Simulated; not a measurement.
Input and command of a calculation (plane waves; scalar-relativistic PAW potentials unless the input names others):

```yaml
crystal:
  lattice:
    - [5.78123079, 1.0e-08, 0.0]
    - [-2.8906154, 5.00669273, 0.0]
    - [0.0, 0.0, 28.36802358]
  atoms:
    - { symbol: Si, position: [0.3333333333, 0.6666666667, 0.8329904607] }
    - { symbol: Si, position: [0.6666666667, 0.3333333333, 0.3329904607] }
    - { symbol: Si, position: [0.6666666667, 0.3333333333, 0.6665017724] }
    - { symbol: Si, position: [0.3333333333, 0.6666666667, 0.1665017724] }
    - { symbol: Si, position: [0.0, 0.0, 0.4997210959] }
    - { symbol: Si, position: [0.0, 0.0, 0.9997210959] }
    - { symbol: C, position: [0.0, 0.0, 0.8743700252] }
    - { symbol: C, position: [0.0, 0.0, 0.3743700252] }
    - { symbol: C, position: [0.3333333333, 0.6666666667, 0.7080047638] }
    - { symbol: C, position: [0.6666666667, 0.3333333333, 0.2080047638] }
    - { symbol: C, position: [0.6666666667, 0.3333333333, 0.5415128821] }
    - { symbol: C, position: [0.3333333333, 0.6666666667, 0.0415128821] }
basis:
  ecutwfc: 420
kpoints:
  mp_grid: { grid: [12, 12, 2] }
hamiltonian:
  xc: lda
scf:
  occupations: { method: gaussian, width: 0.02 }
  max_iter: 100
output:
  forces: true
  eigenvalues: true
  stress: true
```

```bash
dft run input.yaml --threads 4 --pin off --max-ram 8192MiB --backend cpu --events-out ev --progress --plain --runs-dir out
```

Abridged log:
```
Pseudopotentials: kind: paw
Pseudopotential: Si, paw, valence charge 4, recommended cutoff 420 eV (normal)
Pseudopotential: C, paw, valence charge 4, recommended cutoff 420 eV (normal)
Functional definition: SPW92
Crystal: 12 atoms, lattice volume = 821.108 Å³
Basis set: ecut = 420 eV, 16079 PW (Γ)
Bands: 36, of which v1, the nominal top of the filled ones, is band 24 counted from 1 (23 counted from 0)
Symmetry: 12 space group operations
Space group: P63mc (ITA 186), of the structure as read, at distance tolerance 9.4e-5 Å
k-points: 38 of 288
Initial density: superposition of atomic densities (neutral atoms: chi_scale 0, normalization atom), corrected by the library's trained network
Initial wavefunctions: pseudopotential atomic-orbital guess
Functional: x = slater, c = lda
SCF iter   1: F=—  HF=-5036.334340 eV  |F-HF|=—  |Δ(HF+E_count)|=         —  Δρ=2.41e-3  dr2=1.19e-1  ethr=1.77e-3  ⟨swp⟩=6.6  Hψ=5488  notcnv=0
SCF iter   2: F=—  HF=-5036.349762 eV  |F-HF|=—  |Δ(HF+E_count)|=   1.54e-2  Δρ=5.50e-4  dr2=4.76e-3  ethr=2.48e-4  ⟨swp⟩=1.8  Hψ=1967  notcnv=0  defer=116
SCF iter   3: F=—  HF=-5036.351406 eV  |F-HF|=—  |Δ(HF+E_count)|=   1.64e-3  Δρ=2.72e-4  dr2=8.69e-4  ethr=9.92e-6  ⟨swp⟩=3.0  Hψ=2146  notcnv=0  defer=196
SCF iter   4: F=—  HF=-5036.351373 eV  |F-HF|=—  |Δ(HF+E_count)|=   3.27e-5  Δρ=1.02e-4  dr2=1.73e-4  ethr=1.81e-6  ⟨swp⟩=2.5  Hψ=1844  notcnv=0  defer=196
SCF iter   5: F=—  HF=-5036.351368 eV  |F-HF|=—  |Δ(HF+E_count)|=   4.83e-6  Δρ=4.56e-5  dr2=3.55e-5  ethr=3.60e-7  ⟨swp⟩=2.2  Hψ=1521  notcnv=0  defer=196
SCF iter   6: F=—  HF=-5036.351473 eV  |F-HF|=—  |Δ(HF+E_count)|=   1.05e-4  Δρ=1.24e-5  dr2=3.72e-6  ethr=7.40e-8  ⟨swp⟩=1.4  Hψ=1222  notcnv=0  defer=196
SCF iter   7: F=—  HF=-5036.351473 eV  |F-HF|=—  |Δ(HF+E_count)|=   2.11e-7  Δρ=3.70e-6  dr2=3.13e-7  ethr=7.74e-9  ⟨swp⟩=2.1  Hψ=1570  notcnv=0  defer=196
SCF iter   8: F=-5036.351473 eV  HF=-5036.351473 eV  |F-HF|=8.94e-9  |Δ(HF+E_count)|=   1.15e-8  Δρ=1.16e-6  dr2=1.56e-8  ethr=2.08e-10  ⟨swp⟩=12.9  Hψ=7235  notcnv=0
SCF 1 converged in 8 iterations: F = -5036.351473 eV  dr2 = 1.56e-8
SCF converged after 8 iterations
Free energy (F): -5036.351473 eV
Harris-Foulkes:  -5036.351473 eV  (|F-HF|=8.94e-9)
Internal energy: -5036.346416 eV  (E = F + TS)
E sigma→0 (E₀):  -5036.348945 eV
Entropy (-TS):   -0.005057 eV (-0.421 meV/atom)
Fermi energy:    -2.771275 eV
--- Forces (eV/Å), atoms counted from 1 ---
  atom   1  Si     0.00000000     0.00000000    -0.01005549
  atom   2  Si     0.00000000     0.00000000    -0.01005549
  atom   3  Si     0.00000000     0.00000000    -0.00020408
  atom   4  Si     0.00000000     0.00000000    -0.00020408
  atom   5  Si     0.00000000     0.00000000     0.07436872
  atom   6  Si     0.00000000     0.00000000     0.07436872
  atom   7  C      0.00000000     0.00000000    -0.06779226
  atom   8  C      0.00000000     0.00000000    -0.06779226
  atom   9  C      0.00000000     0.00000000     0.00128425
  atom  10  C      0.00000000     0.00000000     0.00128425
  atom  11  C      0.00000000     0.00000000     0.00239789
  atom  12  C      0.00000000     0.00000000     0.00239789
--- Stress (GPa, compression-positive) ---
       -5.485084       0.000000       0.000000
        0.000000      -5.485084       0.000000
        0.000000       0.000000      -5.383590
  P = ⅓ Tr σ = -5.4513 GPa (-54.513 kbar)
```

Task: The run was meant for a cell not far from equilibrium. Find the fault.

Result: The fault is a lattice typed in bohr (lattice vectors times 1.890). Setting it back cures it. The run converged all the same, with an energy at zero smearing 6.4 eV/atom above the reference's, pressure -5.45 GPa, largest force 0.074 eV/Å, no gap on the mesh, so convergence alone doesn't show that an input is right. A reference run of the cell with lattice vectors 3.0593 0.0000 0.0000; -1.5296 2.6494 0.0000; 0.0000 0.0000 15.0117 Å and the atoms in their places converged, and the end of its own relaxation has pressure -0.02 GPa, largest force 0.001 eV/Å, gap on the mesh 1.98 eV.

Time: 54 s on 4 threads of AMD EPYC (Zen 3), with other jobs on the host, peak memory 1.4 GiB.